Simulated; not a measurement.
Crystal: Nb.

```xyz
1
Lattice="-1.6640 1.6640 1.6640 1.6640 -1.6640 1.6640 1.6640 1.6640 -1.6640" Properties=species:S:1:pos:R:3 pbc="T T T"
Nb    0.0000    0.0000    0.0000
```

Program: an electronic-structure code. Alike in all runs: task band structure; potentials or basis all-electron LAPW, scalar-relativistic; no spin polarisation; cell as given; k mesh 11 × 11 × 11; smearing fermi-dirac 0.05 eV; basis error allowed 0.001 eV/atom.

Q: Order these runs on this cell by their pressure, lowest first.
A. level LDA; cutoff (eV) 216
B. level PBEsol; cutoff (eV) 217
C. level r2SCAN; cutoff (eV) 217

A: A (-11.6 GPa), B (-7.8 GPa), C (-3.2 GPa).

Runs at the PBE level aren't shown here.

Cost: 3 timed runs behind this needed 15 to 18 s of wall time each, on one thread of Intel Xeon at 2.5 GHz (Skylake/Cascade Lake). The hosts were shared with other jobs. The program was a development build.
